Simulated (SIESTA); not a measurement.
Runs of SIESTA 5.4.2 on Sc2C. The cell holds a slab with vacuum, 6 atoms: a = 3.333 Å, b = 3.333 Å, c = 23.108 Å, α = 90.00°, β = 90.00°, γ = 120.00°. 

```csv
level,potentials or basis,gap on the mesh (eV),largest force (eV/Å)
WC,"PseudoDojo 0.4 standard (PBEsol files), DZP (energy shift 0.003 Ry; two zetas on semicore shells)",none,0.71
revPBE,"PseudoDojo 0.4 standard (PBE files), DZP (energy shift 0.003 Ry; two zetas on semicore shells)",none,0.65
RPBE,"PseudoDojo 0.4 standard (PBE files), DZP (energy shift 0.003 Ry; two zetas on semicore shells)",none,0.65
PW91,"PseudoDojo 0.4 standard (PBE files), DZP (energy shift 0.003 Ry; two zetas on semicore shells)",none,0.63
LDA,"PseudoDojo 0.4 standard (LDA files), DZP (energy shift 0.003 Ry; two zetas on semicore shells)",none,1.01
BLYP,"PseudoDojo 0.4 standard (PBE files), DZP (energy shift 0.003 Ry; two zetas on semicore shells)",none,0.62
AM05,"PseudoDojo 0.4 standard (PBEsol files), DZP (energy shift 0.003 Ry; two zetas on semicore shells)",none,(b)
PBEsol,"PseudoDojo 0.4 standard (PBEsol files), DZP (energy shift 0.003 Ry; two zetas on semicore shells)",none,(a)
```

Alike in all rows: task single point; no spin polarisation; cell as given; k mesh 9 × 9 × 1; smearing fermi-dirac 0.05 eV; grid cutoff 800 Ry; energy shift 0.003 Ry.

Q: Estimate the missing entries.

A: (a) 0.73; (b) 0.74.

Caveats: the basis of atomic orbitals isn't converged, which shifts pressures, moduli and gaps; the potentials were made for another functional, which shifts forces and pressure (some runs).

A gap of «none» marks a metal or a gap under the smearing width.

Runs at the PBE level aren't shown here.

Cost: 8 timed runs behind this (inputs of 6 atoms) took 3.2 to 4.3 min of wall time each (median 3.5 min), on one thread of Arm Neoverse V1. For example: LDA single point, 3.2 min; BLYP single point, 3.3 min; revPBE single point, 3.5 min; PBEsol single point, 3.5 min; RPBE single point, 4 min; WC single point, 4.3 min. Launch command of the longest: `siesta < Sc2C.fdf > Sc2C.out 2>&1`. This isn't a like-for-like benchmark. The hosts were shared, so the times are rough.
